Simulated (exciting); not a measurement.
# ScS (Fm-3m) in exciting: single point with PBE

Aim: the single point of ScS with PBE.

All numbers are computed with exciting sodium; they aren't measurements. Logs are shortened: lines on timing, memory, paths and dates and some standing lists are left out, and cuts for length are marked.

**1. The crystal as given**

It takes space group Fm-3m (No. 225, cubic). The conventional cell has a = 5.166 Å, b = 5.166 Å, c = 5.166 Å, α = 90.00°, β = 90.00°, γ = 90.00°. Around Sc (site symmetry m-3m) lie 6 S at 2.58 Å. S (site symmetry m-3m) is surrounded by 6 Sc at 2.58 Å.

**2. Single point, PBE**

The input, input.xml:

```xml
<input>
  <title>ScS</title>
  <structure speciespath="./" tshift="false">
    <crystal scale="1">
      <basevect>0.000000000000 4.881162579908 4.881162579908</basevect>
      <basevect>4.881162579908 0.000000000000 4.881162579908</basevect>
      <basevect>4.881162579908 4.881162579908 0.000000000000</basevect>
    </crystal>
    <species speciesfile="Sc.xml" rmt="2">
      <atom coord="0.500000000000 0.500000000000 0.500000000000"/>
    </species>
    <species speciesfile="S.xml" rmt="1.9">
      <atom coord="0.000000000000 0.000000000000 0.000000000000"/>
    </species>
  </structure>
  <groundstate do="fromscratch" ngridk="9 9 9" rgkmax="8.5" gmaxvr="14" lmaxapw="10" lmaxmat="10" lmaxvr="8" xctype="GGA_PBE" stype="Gaussian" swidth="0.00040424" nempty="14" ValenceRelativity="iora*" epsengy="1e-05" epspot="1e-05" maxscl="60" tforce="true" outputlevel="normal"/>
  <properties>
    <chargedensityplot>
      <plot3d>
        <box grid="19 19 19">
          <origin coord="0 0 0"/>
          <point coord="1 0 0"/>
          <point coord="0 1 0"/>
          <point coord="0 0 1"/>
        </box>
      </plot3d>
    </chargedensityplot>
    <elfplot>
      <plot3d>
        <box grid="19 19 19">
          <origin coord="0 0 0"/>
          <point coord="1 0 0"/>
          <point coord="0 1 0"/>
          <point coord="0 0 1"/>
        </box>
      </plot3d>
    </elfplot>
    <exccplot>
      <plot3d>
        <box grid="19 19 19">
          <origin coord="0 0 0"/>
          <point coord="1 0 0"/>
          <point coord="0 1 0"/>
          <point coord="0 0 1"/>
        </box>
      </plot3d>
    </exccplot>
  </properties>
</input>
```

Potentials or basis: all-electron LAPW+lo, shipped species files, valence relativity iora*.

On the command line:

```bash
> OMP_NUM_THREADS=1 exciting_smp
```

INFO.OUT:

```text
================================================================================
EXCITING SODIUM started
[... 10 lines left out ...]

 Lattice vectors (cartesian) :
      0.0000000000      4.8811625799      4.8811625799
      4.8811625799      0.0000000000      4.8811625799
      4.8811625799      4.8811625799      0.0000000000

 Reciprocal lattice vectors (cartesian) :
     -0.6436156555      0.6436156555      0.6436156555
      0.6436156555     -0.6436156555      0.6436156555
      0.6436156555      0.6436156555     -0.6436156555

 Unit cell volume                           :     232.5947004355
 Brillouin zone volume                      :       1.0664482595

 Species :    1 (Sc)
     parameters loaded from                 :    Sc.xml
     name                                   :    scandium
     nuclear charge                         :     -21.00000000
     electronic charge                      :      21.00000000
     atomic mass                            :   81949.61067000
     muffin-tin radius                      :       2.00000000
     # of radial points in muffin-tin       :     350

     atomic positions (lattice) :
       1 :   0.50000000  0.50000000  0.50000000

 Species :    2 (S)
     parameters loaded from                 :    S.xml
     name                                   :    sulphur
     nuclear charge                         :     -16.00000000
     electronic charge                      :      16.00000000
     atomic mass                            :   58452.74216000
     muffin-tin radius                      :       1.90000000
     # of radial points in muffin-tin       :     300

     atomic positions (lattice) :
       1 :   0.00000000  0.00000000  0.00000000

 Total number of atoms per unit cell        :       2

 Spin treatment                             :    spin-unpolarised

 Number of Bravais lattice symmetries       :      48
 Number of crystal symmetries               :      48

 k-point grid                               :       9    9    9
 Total number of k-points                   :      35
 k-point set is reduced with crystal symmetries

 R^MT_min * |G+k|_max (rgkmax)              :       8.50000000
 Species with R^MT_min                      :       2 (S)
 Maximum |G+k| for APW functions            :       4.47368421
 Maximum |G| for potential and density      :      14.00000000

 G-vector grid sizes                        :      32    32    32
 Total number of G-vectors                  :   10849

 Maximum angular momentum used for
     APW functions                          :      10
     computing H and O matrix elements      :      10
     potential and density                  :       8
     inner part of muffin-tin               :       2

 Total nuclear charge                       :     -37.00000000
 Total electronic charge                    :      37.00000000
 Total core charge                          :      20.00000000
 Total valence charge                       :      17.00000000

 Number of empty states                     :      14
 Total number of valence states             :      23

 Maximum Hamiltonian size                   :     378
 Maximum number of plane-waves              :     361
 Total number of local-orbitals             :      17

 Exchange-correlation type                  :      20
     Perdew-Burke-Ernzerhof, Phys. Rev. Lett. 77, 3865 (1996)
     Generalised gradient approximation (GGA)

 Smearing scheme                            :    Gaussian
 Smearing width                             :       0.00040424

 Using multisecant Broyden potential mixing
[... 16 lines left out ...]
+ SCF iteration number :    1                                                  +
++++++++++++++++++++++++++++++++++++++++++++++++++++++++++++++++++++++++++++++++
 Total energy                               :     -1163.87510366
 _______________________________________________________________
 Fermi energy                               :         0.36676188
 Kinetic energy                             :      1171.90612458
 Coulomb energy                             :     -2270.91170524
 Exchange energy                            :       -63.33347685
 Correlation energy                         :        -1.53604615
[... 328 lines left out ...]
 RMS change in effective potential (target) :  0.142271E-08  ( 0.100000E-04)
 Absolute change in total energy   (target) :  0.322698E-06  ( 0.100000E-04)
 Charge distance                   (target) :  0.392882E-08  ( 0.100000E-04)
 Abs. change in max-nonIBS-force   (target) :   0.00000      ( 0.500000E-04)

++++++++++++++++++++++++++++++++++++++++++++++++++++++++++++++++++++++++++++++++
| Convergency criteria checked for the last 2 iterations                       +
| Convergence targets achieved. Performing final SCF iteration                 +
++++++++++++++++++++++++++++++++++++++++++++++++++++++++++++++++++++++++++++++++
 Total energy                               :     -1163.56484593
 _______________________________________________________________
 Fermi energy                               :         0.36877974
 Kinetic energy                             :      1171.87032132
 Coulomb energy                             :     -2270.57822765
 Exchange energy                            :       -63.31861398
 Correlation energy                         :        -1.53832562

 DOS at Fermi energy (states/Ha/cell)       :        32.43245192

 Electron charges :
     core                                   :        20.00000000
     core leakage                           :         0.00052199
     valence                                :        17.00000000
     interstitial                           :         4.83895925
     charge in muffin-tin spheres :
                  atom     1    Sc          :        18.50743760
                  atom     2     S          :        13.65360315
     total charge in muffin-tins            :        32.16104075
     total charge                           :        37.00000000

++++++++++++++++++++++++++++++++++++++++++++++++++++++++++++++++++++++++++++++++
+ Self-consistent loop stopped                                                 +
++++++++++++++++++++++++++++++++++++++++++++++++++++++++++++++++++++++++++++++++
 STATE.OUT is written

--------------------------------------------------------------------------------
- Writing atomic positions and forces                                          -
--------------------------------------------------------------------------------

 Atomic positions (lattice) :
 atom     1  Sc  :     0.50000000    0.50000000    0.50000000
 atom     2   S  :     0.00000000    0.00000000    0.00000000

 Total atomic forces including IBS (cartesian) :
 atom     1  Sc  :     0.00000000    0.00000000    0.00000000
 atom     2   S  :    -0.00000000   -0.00000000   -0.00000000

 Atomic force components including IBS (cartesian) :
 atom     1  Sc  :    -0.00000000    0.00000000   -0.00000000   HF force
                 :     0.00000000   -0.00000000    0.00000000   core correction
                 :    -0.00000000    0.00000000    0.00000000   IBS correction
 atom     2   S  :     0.00000000   -0.00000000    0.00000000   HF force
                 :    -0.00000000    0.00000000    0.00000000   core correction
                 :     0.00000000   -0.00000000   -0.00000000   IBS correction

********************************************************************************
[... 7 lines left out ...]
| EXCITING SODIUM stopped                                                      =
================================================================================
```

stdout:

```text
Info(rhoplot):
 3D density plot written to RHO3D.xml

Info(potplot):
 3D Coulomb potential plot written to VCL3D.xml
 3D exchange-correlation potential plot written to VXC3D.xml

Info(elfplot): 3D ELF plot written to ELF3D.xml
```

It took 1.8 min on 1 thread of Arm Neoverse V1, shared host; peak memory 0.13 GiB.

Results:

- Free energy: -31662.2125 eV
- Band gap on the k mesh: none (metal or under the smearing width)
- All electrons inside the program's atomic spheres: Sc 18.51; S 13.65 (radii Sc 2.0, S 1.9 bohr)
